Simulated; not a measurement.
A run on ZrS that went wrong

Intended: ZrS, PBE, plane waves and PAW. The input:

```yaml
crystal:
  lattice:
    - [0.0, 2.625, 2.625]
    - [2.625, 0.0, 2.625]
    - [2.625, 2.625, 0.0]
  atoms:
    - { symbol: Zr, position: [0.0, 0.0, 0.0] }
    - { symbol: S, position: [0.5, 0.5, 0.5] }
basis:
  ecutwfc: 420
kpoints:
  mp_grid: { grid: [1, 1, 1] }
hamiltonian:
  xc: pbe
scf:
  occupations: { method: gaussian, width: 0.1 }
output:
  forces: true
  stress: true
  eigenvalues: true
```

Command:

```bash
dft run input.yaml --threads 1 --pin off --max-ram 2560MiB --backend cpu --events-out ev --progress --plain --runs-dir out
```

Output, shortened (HF is the Harris–Foulkes energy, dr2 the density residual in eV):

```text
Pseudopotential: S, paw, valence charge 6, recommended cutoff 420 eV (normal)
Crystal: 2 atoms, lattice volume = 36.176 Å³
Basis set: ecut = 420 eV, 725 PW (Γ), exchange–correlation on 50×50×50 points (8 copies of the dense FFT grid, shifted against one another)
Bands: 13, of which v1, the nominal top of the filled ones, is band 9 counted from 1 (8 counted from 0)
Symmetry: 48 space group operations
Space group: Fm-3m (ITA 225), of the structure as read, at distance tolerance 3.3e-5 Å
k-points: 1
Initial density: superposition of atomic densities, corrected by the library's trained network
SCF iter   1: HF=-5076.844814 eV  Δρ=8.55e-2  dr2=4.50e0
SCF iter   2: HF=-5076.425530 eV  Δρ=2.31e-1  dr2=3.62e1  recentre
SCF iter   3: HF=-5076.236636 eV  Δρ=6.61e-2  dr2=2.89e0
SCF iter   4: HF=-5075.734672 eV  Δρ=4.98e-2  dr2=1.65e0
   ...
SCF iter  13: HF=-5075.199342 eV  Δρ=2.57e-4  dr2=4.57e-5
SCF iter  14: HF=-5075.199341 eV  Δρ=5.69e-5  dr2=2.24e-6
SCF iter  15: F=-5075.199341 eV  HF=-5075.199341 eV  Δρ=2.05e-6  dr2=2.84e-9
SCF 1 converged in 15 iterations: F = -5075.199341 eV  dr2 = 2.84e-9
SCF converged after 15 iterations
Free energy (F): -5075.199341 eV
E sigma→0 (E₀):  -5075.099963 eV
Entropy (-TS):   -0.198756 eV (-99.378 meV/atom)
Fermi energy:    12.940129 eV
--- Forces (eV/Å), atoms counted from 1 ---
  atom   1  Zr     0.00000000    -0.00000000     0.00000000
  atom   2  S     -0.00000000     0.00000000    -0.00000000
--- Stress (GPa, compression-positive) ---
       60.508577       0.000000       0.000000
       -0.000000      60.508577       0.000000
        0.000000      -0.000000      60.508577
  P = ⅓ Tr σ = 60.5086 GPa (605.086 kbar)
```

**Question.** What is the cause?
A. A cutoff far under the potentials' need
B. Plain mixing at a large step in a long cell
C. A total moment locked at a wrong value
D. An atom listed twice
E. One k-point for a metal

**Answer.** E. One point can't sample a Fermi surface. The cure is a converged mesh.

The change to the input:

```diff
 kpoints:
-  mp_grid: { grid: [1, 1, 1] }
+  mp_grid: { grid: [14, 14, 14] }
```

Result of the mended run: a pressure of -1.62 GPa, no gap. The faulty run's energy lay 6.79 eV per atom higher.

The mended run took 2.4 s on 1 thread of Intel(R) Xeon(R) 6975P-C (Granite Rapids), with other jobs on the host, peak memory 0.39 GiB.